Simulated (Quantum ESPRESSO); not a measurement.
# Ti4Ag in Quantum ESPRESSO: further runs

One slab, Ti4Ag, is run at these levels: PBE+D3(BJ), LDA, RPBE+D3; tasks: band structure, projected density of states, work function.

Program: Quantum ESPRESSO 7.5. These are calculated values, not measurements. Logs are shortened: lines on timing, memory, paths and dates and some standing lists are left out, and cuts for length are marked.

### 1 The slab as given

The cell holds a slab with vacuum, 5 atoms: a = 2.945 Å, b = 2.945 Å, c = 22.768 Å, α = 90.00°, β = 90.00°, γ = 90.00°.

### 2 Band structure, PBE+D3(BJ)

pw.in reads:

```
&CONTROL
  calculation = 'scf'
  prefix = 'pwscf'
  outdir = './tmp'
  pseudo_dir = './pseudo'
  tprnfor = .true.
  disk_io = 'low'
/
&SYSTEM
  ibrav = 0
  celldm(1) = 8
  nat = 5
  ntyp = 2
  ecutwfc = 84
  nbnd = 45
  occupations = 'smearing'
  smearing = 'gaussian'
  degauss = 0.00734986
  vdw_corr = 'grimme-d3'
  dftd3_version = 4
/
&ELECTRONS
  conv_thr = 5d-09
  electron_maxstep = 150
  mixing_beta = 0.3
  mixing_mode = 'local-TF'
/
ATOMIC_SPECIES
Ti    47.8670 Ti.upf
Ag   107.8682 Ag.upf
CELL_PARAMETERS alat
  0.6957329650908   0.0000000000000   0.0000000000000
  0.0000000000000   0.6957329650908   0.0000000000000
  0.0000000000000   0.0000000000000   5.3781750782403
ATOMIC_POSITIONS crystal
Ti     0.5000000000    0.5000000000    0.3294088080
Ti     0.0000000000    0.0000000000    0.4109310593
Ag     0.5000000000    0.5000000000    0.5000000000
Ti     0.0000000000    0.0000000000    0.5890689407
Ti     0.5000000000    0.5000000000    0.6705911920
K_POINTS automatic
9 9 1 0 0 0
```

pp_density.in reads:

```
&INPUTPP
  prefix = 'pwscf'
  outdir = './tmp'
  filplot = 'density.dat'
  plot_num = 0
/
&PLOT
  nfile = 1
  filepp(1) = 'density.dat'
  iflag = 3
  output_format = 6
  fileout = 'density.cube'
/
```

pp_potential.in reads:

```
&INPUTPP
  prefix = 'pwscf'
  outdir = './tmp'
  filplot = 'potential.dat'
  plot_num = 11
/
&PLOT
  nfile = 1
  filepp(1) = 'potential.dat'
  iflag = 3
  output_format = 6
  fileout = 'potential.cube'
/
```

pp_elf.in reads:

```
&INPUTPP
  prefix = 'pwscf'
  outdir = './tmp'
  filplot = 'elf.dat'
  plot_num = 8
/
&PLOT
  nfile = 1
  filepp(1) = 'elf.dat'
  iflag = 3
  output_format = 6
  fileout = 'elf.cube'
/
```

bands.in reads:

```
&CONTROL
  calculation = 'bands'
  prefix = 'pwscf'
  outdir = './tmp'
  pseudo_dir = './pseudo'
  disk_io = 'low'
  verbosity = 'high'
/
&SYSTEM
  ibrav = 0
  celldm(1) = 8
  nat = 5
  ntyp = 2
  ecutwfc = 84
  nbnd = 45
  occupations = 'smearing'
  smearing = 'gaussian'
  degauss = 0.00734986
  vdw_corr = 'grimme-d3'
  dftd3_version = 4
/
&ELECTRONS
  conv_thr = 1d-06
  electron_maxstep = 150
  mixing_beta = 0.3
  mixing_mode = 'local-TF'
  diago_david_ndim = 4
/
ATOMIC_SPECIES
Ti    47.8670 Ti.upf
Ag   107.8682 Ag.upf
CELL_PARAMETERS alat
  0.6957329650908   0.0000000000000   0.0000000000000
  0.0000000000000   0.6957329650908   0.0000000000000
  0.0000000000000   0.0000000000000   5.3781750782403
ATOMIC_POSITIONS crystal
Ti     0.5000000000    0.5000000000    0.3294088080
Ti     0.0000000000    0.0000000000    0.4109310593
Ag     0.5000000000    0.5000000000    0.5000000000
Ti     0.0000000000    0.0000000000    0.5890689407
Ti     0.5000000000    0.5000000000    0.6705911920
K_POINTS crystal
36
 0.5000000000  0.5000000000  0.0000000000 1
 0.4642857143  0.4642857143  0.0000000000 1
 0.4285714286  0.4285714286  0.0000000000 1
 0.3928571429  0.3928571429  0.0000000000 1
 0.3571428571  0.3571428571  0.0000000000 1
 0.3214285714  0.3214285714  0.0000000000 1
 0.2857142857  0.2857142857  0.0000000000 1
 0.2500000000  0.2500000000  0.0000000000 1
 0.2142857143  0.2142857143  0.0000000000 1
 0.1785714286  0.1785714286  0.0000000000 1
 0.1428571429  0.1428571429  0.0000000000 1
 0.1071428571  0.1071428571  0.0000000000 1
 0.0714285714  0.0714285714  0.0000000000 1
 0.0357142857  0.0357142857  0.0000000000 1
 0.0000000000  0.0000000000  0.0000000000 1
 0.0000000000  0.0500000000  0.0000000000 1
 0.0000000000  0.1000000000  0.0000000000 1
 0.0000000000  0.1500000000  0.0000000000 1
 0.0000000000  0.2000000000  0.0000000000 1
 0.0000000000  0.2500000000  0.0000000000 1
 0.0000000000  0.3000000000  0.0000000000 1
 0.0000000000  0.3500000000  0.0000000000 1
 0.0000000000  0.4000000000  0.0000000000 1
 0.0000000000  0.4500000000  0.0000000000 1
 0.0000000000  0.5000000000  0.0000000000 1
 0.0454545455  0.5000000000  0.0000000000 1
 0.0909090909  0.5000000000  0.0000000000 1
 0.1363636364  0.5000000000  0.0000000000 1
 0.1818181818  0.5000000000  0.0000000000 1
 0.2272727273  0.5000000000  0.0000000000 1
 0.2727272727  0.5000000000  0.0000000000 1
 0.3181818182  0.5000000000  0.0000000000 1
 0.3636363636  0.5000000000  0.0000000000 1
 0.4090909091  0.5000000000  0.0000000000 1
 0.4545454545  0.5000000000  0.0000000000 1
 0.5000000000  0.5000000000  0.0000000000 1
```

Potentials or basis: PseudoDojo 0.4.1 SR PBE standard.

Run with:

```bash
OMP_NUM_THREADS=1 mpirun -n 2 pw.x -nk 2 -in pw.in > pw.out
OMP_NUM_THREADS=1 mpirun -n 1 pp.x -in pp_density.in > pp_density.out
OMP_NUM_THREADS=1 mpirun -n 1 pp.x -in pp_potential.in > pp_potential.out
OMP_NUM_THREADS=1 mpirun -n 1 pp.x -in pp_elf.in > pp_elf.out
OMP_NUM_THREADS=1 mpirun -n 2 pw.x -nk 2 -in bands.in > bands.out
```

pw.out:

```text
This program is part of the open-source Quantum ESPRESSO suite
     for quantum simulation of materials; please cite
         "P. Giannozzi et al., J. Phys.:Condens. Matter 21 395502 (2009);
         "P. Giannozzi et al., J. Phys.:Condens. Matter 29 465901 (2017);
         "P. Giannozzi et al., J. Chem. Phys. 152 154105 (2020);
     in publications or presentations arising from this work. More details at

     Message from routine setup:
     using ibrav=0 with symmetry is DISCOURAGED, use correct ibrav instead

     K-points division:     npool     =       2
     Subspace diagonalization in iterative solution of the eigenvalue problem:
     a serial algorithm will be used

     G-vector sticks info
     --------------------
     sticks:   dense  smooth     PW     G-vecs:    dense   smooth      PW
     Sum         829     829    241               138615   138615   21783

     Using Slab Decomposition

     bravais-lattice index     =            0
     lattice parameter (alat)  =       8.0000  a.u.
     unit-cell volume          =    1332.8770 (a.u.)^3
     number of atoms/cell      =            5
     number of atomic types    =            2
     number of electrons       =        67.00
     number of Kohn-Sham states=           45
     kinetic-energy cutoff     =      84.0000  Ry
     charge density cutoff     =     336.0000  Ry
     scf convergence threshold =      5.0E-09
     mixing beta               =       0.3000
     number of iterations used =            8  local-TF  mixing
     Exchange-correlation= PBE
                           (   1   4   3   4   0   0   0)

     celldm(1)=   8.000000  celldm(2)=   0.000000  celldm(3)=   0.000000
     celldm(4)=   0.000000  celldm(5)=   0.000000  celldm(6)=   0.000000

     crystal axes: (cart. coord. in units of alat)
               a(1) = (   0.695733   0.000000   0.000000 )
               a(2) = (   0.000000   0.695733   0.000000 )
               a(3) = (   0.000000   0.000000   5.378175 )

     reciprocal axes: (cart. coord. in units 2 pi/alat)
               b(1) = (  1.437333  0.000000  0.000000 )
               b(2) = (  0.000000  1.437333  0.000000 )
               b(3) = (  0.000000  0.000000  0.185937 )

     PseudoPot. # 1 for Ti read from file:
     Ti.upf
     Pseudo is Norm-conserving + core correction, Zval = 12.0
     Generated using ONCVPSP code by D. R. Hamann
     Using radial grid of 1586 points,  6 beta functions with:
                l(1) =   0
                l(2) =   0
                l(3) =   1
                l(4) =   1
                l(5) =   2
                l(6) =   2

     PseudoPot. # 2 for Ag read from file:
     Ag.upf
     Pseudo is Norm-conserving + core correction, Zval = 19.0
     Generated using ONCVPSP code by D. R. Hamann
     Using radial grid of 1538 points,  6 beta functions with:
                l(1) =   0
                l(2) =   0
                l(3) =   1
                l(4) =   1
                l(5) =   2
                l(6) =   2

     atomic species   valence    mass     pseudopotential
     Ti               12.00    47.86700     Ti( 1.00)
     Ag               19.00   107.86820     Ag( 1.00)

     16 Sym. Ops., with inversion, found

   Cartesian axes

     site n.     atom                  positions (alat units)
         1        Ti     tau(   1) = (   0.3478665   0.3478665   1.7716182  )
         2        Ti     tau(   2) = (   0.0000000   0.0000000   2.2100592  )
         3        Ag     tau(   3) = (   0.3478665   0.3478665   2.6890875  )
         4        Ti     tau(   4) = (   0.0000000   0.0000000   3.1681159  )
         5        Ti     tau(   5) = (   0.3478665   0.3478665   3.6065568  )

     --------------------------------------------
     DFT-D3 Dispersion Correction (3-body terms):
     --------------------------------------------
       Reference C6 values for interpolation:

         atom   Coordination number   C6
         Ti         0.000          2723.84
         Ti         1.830           604.00
         Ti         3.868           643.18
         Ag         0.000           853.49
         Ag         0.968           537.23

       Values used:

         atom   Coordination number  R0_AB[au]  C6      C8
         Ti         7.335            3.557    643.18  76289.64
         Ti        10.552            3.557    643.18  76289.64
         Ag         9.285            3.147    537.23  47741.54
         Ti        10.552            3.557    643.18  76289.64
         Ti         7.335            3.557    643.18  76289.64

         Molecular C6 ( Ry / a.u.^6 ) =     15508.90

     number of k points=    15  Gaussian smearing, width (Ry)=  0.0073
                       cart. coord. in units 2pi/alat
        k(    1) = (   0.0000000   0.0000000   0.0000000), wk =   0.0246914
        k(    2) = (   0.0000000   0.1597037   0.0000000), wk =   0.0987654
        k(    3) = (   0.0000000   0.3194073   0.0000000), wk =   0.0987654
        k(    4) = (   0.0000000   0.4791110   0.0000000), wk =   0.0987654
        k(    5) = (   0.0000000   0.6388147   0.0000000), wk =   0.0987654
        k(    6) = (   0.1597037   0.1597037   0.0000000), wk =   0.0987654
        k(    7) = (   0.1597037   0.3194073   0.0000000), wk =   0.1975309
        k(    8) = (   0.1597037   0.4791110   0.0000000), wk =   0.1975309
        k(    9) = (   0.1597037   0.6388147   0.0000000), wk =   0.1975309
        k(   10) = (   0.3194073   0.3194073   0.0000000), wk =   0.0987654
        k(   11) = (   0.3194073   0.4791110   0.0000000), wk =   0.1975309
        k(   12) = (   0.3194073   0.6388147   0.0000000), wk =   0.1975309
        k(   13) = (   0.4791110   0.4791110   0.0000000), wk =   0.0987654
        k(   14) = (   0.4791110   0.6388147   0.0000000), wk =   0.1975309
        k(   15) = (   0.6388147   0.6388147   0.0000000), wk =   0.0987654

     Dense  grid:   138615 G-vectors     FFT dimensions: (  36,  36, 256)

     Initial potential from superposition of free atoms

     starting charge      66.9932, renormalised to      67.0000

     negative rho (up, down):  2.567E-05 0.000E+00
     Starting wfcs are   50 randomized atomic wfcs

     Self-consistent Calculation

     iteration #  1     ecut=    84.00 Ry     beta= 0.30
     Davidson diagonalization with overlap
     ethr =  1.00E-02,  avg # of iterations =  3.0

     negative rho (up, down):  2.495E-08 0.000E+00

     total energy              =    -785.01284099 Ry
     estimated scf accuracy    <       2.52181197 Ry

     iteration #  2     ecut=    84.00 Ry     beta= 0.30
     Davidson diagonalization with overlap
     ethr =  3.76E-03,  avg # of iterations =  1.1

     total energy              =    -784.98125134 Ry
     estimated scf accuracy    <       0.98543806 Ry

     iteration #  3     ecut=    84.00 Ry     beta= 0.30
     Davidson diagonalization with overlap
     ethr =  1.47E-03,  avg # of iterations =  1.5
[... 138 lines left out ...]
     iteration # 20     ecut=    84.00 Ry     beta= 0.30
     Davidson diagonalization with overlap
     ethr =  1.61E-11,  avg # of iterations =  3.6

     negative rho (up, down):  2.556E-06 0.000E+00

     total energy              =    -784.92176402 Ry
     estimated scf accuracy    <          7.2E-09 Ry

     iteration # 21     ecut=    84.00 Ry     beta= 0.30
     Davidson diagonalization with overlap
     ethr =  1.07E-11,  avg # of iterations =  2.5

     End of self-consistent calculation

          k = 0.0000 0.0000 0.0000 ( 17321 PWs)   bands (ev):

   -88.4795 -52.8157 -52.8147 -52.6786 -52.6761 -51.9174 -51.9041 -51.9041
   -29.2256 -29.2226 -28.9308 -28.9308 -28.9307 -28.9307 -28.8393 -28.8337
   -28.7343 -28.7343 -28.7342 -28.7342  -2.7097  -1.9317  -1.6208  -0.8015
    -0.4279  -0.4279   0.0874   0.4034   1.2380   2.6386   2.7079   2.9018
     4.0695   4.3074   4.4061   4.4865   5.1976   5.1976   5.3193   5.3193
     5.6654   6.3986   6.4126   6.5980   6.8052

          k = 0.0000 0.1597 0.0000 ( 17285 PWs)   bands (ev):

   -88.4790 -52.8080 -52.8073 -52.6777 -52.6756 -51.9172 -51.9118 -51.9035
   -29.2207 -29.2182 -28.9927 -28.9913 -28.9219 -28.9218 -28.8154 -28.8116
   -28.7677 -28.7673 -28.7368 -28.7367  -2.4758  -1.8266  -1.5092  -0.8712
    -0.4162  -0.2559  -0.0049   0.5914   1.4574   2.7522   2.7962   2.9871
     4.0842   4.2733   4.4782   4.5977   5.1903   5.2028   5.2268   5.3038
     5.7959   6.0983   6.1177   6.1713   6.2267
[... 102 lines left out ...]
   -88.4722 -52.7139 -52.7139 -52.6581 -52.6573 -51.9646 -51.9491 -51.9111
   -29.2385 -29.2381 -29.2300 -29.2300 -29.0413 -29.0412 -28.9622 -28.9612
   -28.9089 -28.9088 -28.8523 -28.8492  -1.7729  -1.4910  -1.2399  -0.7620
     0.0133   2.3256   2.3460   2.6484   2.6947   2.9394   3.0990   3.1968
     3.2769   3.8660   4.6716   5.3533   5.7016   5.7452   6.0845   6.1041
     6.1792   6.2528   6.3206   6.6498   6.9763

          k = 0.6388 0.6388 0.0000 ( 17424 PWs)   bands (ev):

   -88.4712 -52.7058 -52.7058 -52.6505 -52.6502 -51.9638 -51.9637 -51.9098
   -29.2551 -29.2550 -29.2522 -29.2519 -29.0311 -29.0311 -28.9565 -28.9555
   -28.9472 -28.9468 -28.8920 -28.8878  -2.0059  -1.4564  -1.4461  -0.7637
     0.5568   2.1145   2.3948   2.4003   2.6257   2.8656   2.9221   3.1983
     3.2258   4.3599   4.6661   5.8336   5.9586   6.3928   6.4182   6.5086
     6.6495   6.6837   6.9337   7.1613   7.5387

     the Fermi energy is     4.1737 ev

!    total energy              =    -784.92176401 Ry
     estimated scf accuracy    <          3.1E-10 Ry
     smearing contrib. (-TS)   =      -0.00258540 Ry
     internal energy E=F+TS    =    -784.91917861 Ry

     The total energy is F=E-TS. E is the sum of the following terms:
     one-electron contribution =   -4960.10746052 Ry
     hartree contribution      =    2480.47809789 Ry
     xc contribution           =    -115.92122390 Ry
     ewald contribution        =    1810.78837720 Ry
     DFT-D3 Dispersion         =      -0.15696929 Ry

     convergence has been achieved in  21 iterations

     Forces acting on atoms (cartesian axes, Ry/au):

     atom    1 type  1   force =     0.00000000    0.00000000    0.01788476
     atom    2 type  1   force =     0.00000000    0.00000000   -0.01544226
     atom    3 type  2   force =     0.00000000    0.00000000    0.00000000
     atom    4 type  1   force =     0.00000000    0.00000000    0.01544226
     atom    5 type  1   force =     0.00000000    0.00000000   -0.01788476

     Total force =     0.033416     Total SCF correction =     0.000045

=------------------------------------------------------------------------------=
   JOB DONE.
=------------------------------------------------------------------------------=
```

Run time: 4.7 min. Hardware: 2 MPI ranks of Arm Neoverse V2, shared host; peak memory 0.84 GiB.

What came out:

```
Free energy                     : -10679.4046 eV
Largest force                   : 0.460 eV/Å
Band gap on the k mesh          : none (metal or under the smearing width)
Work function of the upper face : 3.98 eV
Work function of the lower face : 3.98 eV
```

Forces in eV/Å, atoms in the order of the input:
```
Ti   0.000  0.000  0.460
Ti   0.000  0.000 -0.397
Ag   0.000  0.000  0.000
Ti   0.000  0.000  0.397
Ti   0.000  0.000 -0.460
```

Levels at the corners of the path, in eV from the Fermi level:
```tsv
point	band 29	band 30	band 31	band 32	band 33	band 34	band 35	band 36	band 37	band 38
M	-1.50	-1.33	-1.33	-0.97	-0.97	0.44	0.44	1.83	1.83	2.26
Γ	-2.94	-1.54	-1.47	-1.27	-0.10	0.13	0.23	0.31	1.02	1.02
X	-1.62	-1.19	-0.79	-0.53	0.04	0.37	0.43	0.48	0.53	0.54
M	-1.50	-1.33	-1.33	-0.97	-0.97	0.44	0.44	1.83	1.83	2.26
```

### 3 Projected density of states, LDA

Changes to pw.in since step 2:

```diff
@@ -13,9 +13,8 @@
   ntyp = 2
-  ecutwfc = 84
+  ecutwfc = 50
+  ecutrho = 250
   nbnd = 45
   occupations = 'smearing'
-  smearing = 'gaussian'
-  degauss = 0.00734986
-  vdw_corr = 'grimme-d3'
-  dftd3_version = 4
+  smearing = 'mp'
+  degauss = 0.00367493
 /
@@ -26,6 +25,7 @@
   mixing_mode = 'local-TF'
+  tqr = .true.
 /
 ATOMIC_SPECIES
-Ti    47.8670 Ti.upf
-Ag   107.8682 Ag.upf
+Ti    47.8670 ti_lda_v1.4.uspp.F.UPF
+Ag   107.8682 ag_lda_v1.4.uspp.F.UPF
 CELL_PARAMETERS alat
```

pp_density.in is that of step 2.

pp_potential.in is that of step 2.

nscf.in reads:

```
&CONTROL
  calculation = 'nscf'
  prefix = 'pwscf'
  outdir = './tmp'
  pseudo_dir = './pseudo'
  disk_io = 'low'
/
&SYSTEM
  ibrav = 0
  celldm(1) = 8
  nat = 5
  ntyp = 2
  ecutwfc = 50
  ecutrho = 250
  nbnd = 45
  occupations = 'tetrahedra_opt'
/
&ELECTRONS
  conv_thr = 1d-08
  electron_maxstep = 150
  mixing_beta = 0.3
  mixing_mode = 'local-TF'
  tqr = .true.
  startingwfc = 'random'
/
ATOMIC_SPECIES
Ti    47.8670 ti_lda_v1.4.uspp.F.UPF
Ag   107.8682 ag_lda_v1.4.uspp.F.UPF
CELL_PARAMETERS alat
  0.6957329650908   0.0000000000000   0.0000000000000
  0.0000000000000   0.6957329650908   0.0000000000000
  0.0000000000000   0.0000000000000   5.3781750782403
ATOMIC_POSITIONS crystal
Ti     0.5000000000    0.5000000000    0.3294088080
Ti     0.0000000000    0.0000000000    0.4109310593
Ag     0.5000000000    0.5000000000    0.5000000000
Ti     0.0000000000    0.0000000000    0.5890689407
Ti     0.5000000000    0.5000000000    0.6705911920
K_POINTS automatic
14 14 2 0 0 0
```

projwfc.in reads:

```
&PROJWFC
  prefix = 'pwscf'
  outdir = './tmp'
  filpdos = 'p'
  Emin = -11
  Emax = 14
  DeltaE = 0.05
/
```

Potentials or basis: GBRV 1.5 LDA.

Run with:

```bash
OMP_NUM_THREADS=1 mpirun -n 2 pw.x -nk 2 -in pw.in > pw.out
OMP_NUM_THREADS=1 mpirun -n 1 pp.x -in pp_density.in > pp_density.out
OMP_NUM_THREADS=1 mpirun -n 1 pp.x -in pp_potential.in > pp_potential.out
OMP_NUM_THREADS=1 mpirun -n 2 pw.x -nk 2 -in nscf.in > nscf.out
OMP_NUM_THREADS=1 mpirun -n 1 projwfc.x -in projwfc.in > projwfc.out
```

Run time: 6.4 min. Hardware: 2 MPI ranks of Arm Neoverse V2, shared host; peak memory 0.66 GiB.

It converged, with:

| Item | Value |
| --- | --- |
| Free energy | -10510.7369 eV |
| Largest force | 0.830 eV/Å |
| Band gap on the k mesh | none (metal or under the smearing width) |
| Loewdin charges | Ti +0.41, +0.79; Ag -1.35 e |
| Work function of the upper face | 4.26 eV |
| Work function of the lower face | 4.26 eV |

Forces in eV/Å, atoms in the order of the input:
```
Ti   0.000  0.000  0.830
Ti   0.000  0.000 -0.479
Ag   0.000  0.000  0.000
Ti   0.000  0.000  0.479
Ti   0.000  0.000 -0.830
```

Levels at points of the mesh, in eV from the Fermi level:
| k point | band 31 | band 32 | band 33 | band 34 | band 35 | band 36 |
| --- | --- | --- | --- | --- | --- | --- |
| (0.00, 0.00, 0.00) | -1.48 | -1.25 | -0.09 | 0.17 | 0.21 | 0.29 |

States per cell in windows of 1 eV (zero at the Fermi level; states under -8 eV left out):
| from (eV) | total | Ag#3 d wfc3 | Ti#1 d wfc4 | Ti#5 d wfc4 | Ti#2 d wfc4 | Ti#4 d wfc4 | Ag#3 p wfc5 |
| --- | --- | --- | --- | --- | --- | --- | --- |
| -8.0 | 0.00 | 0.00 | 0.00 | 0.00 | 0.00 | 0.00 | 0.00 |
| -7.0 | 0.61 | 0.30 | 0.00 | 0.00 | 0.00 | 0.00 | 0.05 |
| -6.0 | 5.63 | 4.76 | 0.00 | 0.00 | 0.07 | 0.07 | 0.22 |
| -5.0 | 4.50 | 3.92 | 0.00 | 0.00 | 0.06 | 0.06 | 0.14 |
| -4.0 | 1.26 | 0.32 | 0.02 | 0.02 | 0.03 | 0.03 | 0.18 |
| -3.0 | 2.19 | 0.10 | 0.12 | 0.12 | 0.19 | 0.19 | 0.30 |
| -2.0 | 6.09 | 0.17 | 1.02 | 1.02 | 1.09 | 1.09 | 0.32 |
| -1.0 | 7.43 | 0.09 | 1.68 | 1.68 | 1.21 | 1.21 | 0.41 |
| 0.0 | 8.25 | 0.08 | 1.92 | 1.92 | 1.51 | 1.51 | 0.43 |
| 1.0 | 9.76 | 0.09 | 2.18 | 2.18 | 2.06 | 2.06 | 0.21 |
| 2.0 | 4.48 | 0.04 | 0.89 | 0.89 | 1.02 | 1.02 | 0.12 |

Caveat: real space augmentation costs some meV and hundredths of eV per Å.

[end of part 1 of 2]
